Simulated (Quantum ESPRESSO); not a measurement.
**LiHF2 under changes of volume**

One of the cells (8.138 Å³/atom); the others are scaled copies at fixed shape and fractional positions:

```xyz
4
Lattice="1.4670 0.8470 4.3667 -1.4670 0.8470 4.3667 0.0000 -1.6939 4.3667" Properties=species:S:1:pos:R:3 pbc="T T T"
F     0.0000    0.0000    7.6858
F     0.0000    0.0000    5.4143
Li    0.0000    0.0000    0.0000
H     0.0000    0.0000    6.5500
```

The cell comes from a database or a generator and needn't be the stable form of this composition.

| Property | Result |
| --- | --- |
| Program | Quantum ESPRESSO 7.5 |
| Functional | PBE |
| Potentials or basis | SSSP 1.3 efficiency PBE |
| Cutoff | 816 eV |
| Density cutoff | 6531 eV |
| k mesh | 11 × 11 × 11 |
| Occupations | fermi-dirac, width 0.05 eV |
| Spin | no spin polarisation |

| volume (Å³/atom) | energy over the lowest point (meV/atom) | pressure (GPa) | gap on the mesh (eV) | largest force (eV/Å) |
| --- | --- | --- | --- | --- |
| 7.650 | 30.53 | 10.9 | 8.81 | 0.562 |
| 7.813 | 20.63 | 8.6 | 8.68 | 0.397 |
| 7.976 | 12.90 | 6.6 | 8.56 | 0.241 |
| 8.138 | ? | ? | ? | ? |
| 8.301 | 3.19 | 3.1 | 8.32 | 0.043 |
| 8.464 | 0.85 | 1.5 | 8.21 | 0.173 |
| 8.627 | 0.00 | 0.1 | 8.10 | 0.296 |

Task: What does the run at 8.138 Å³/atom give?

Result: Energy over the lowest point 7.15 meV/atom; pressure 4.7 GPa; gap on the mesh 8.44 eV; largest force 0.095 eV/Å.

Worked out: A Birch-Murnaghan fit of order 3 (a polynomial in V^(-2/3)) to the other rows has its minimum at 8.64 Å³/atom, just outside them, with B0 = V·E''(V) = 70 GPa and B' = 3.9 at fixed shape and positions, which overstates the stiffness. It gives 7.17 meV/atom at 8.138 Å³/atom, against the run's 7.15, and -dE/dV = 4.8 GPa, against 4.7. A straight line through the other rows of the gap, of slope -5.91 eV per unit of ln V, gives 8.44 eV, against the run's 8.44.

Energies are extrapolated to zero smearing.

Caveats: an odd mesh through Γ misses points on the zone boundary, where band edges often lie.

Run times: 7 timed runs behind this (PBE single point; inputs of 4 atoms) took 1.9 to 2 min of wall time each (median 2 min), on one thread of Arm Neoverse V1. Launch command: `OMP_NUM_THREADS=1 pw.x -in pw.in > pw.out`. The hosts were shared with other jobs, which can slow a run.
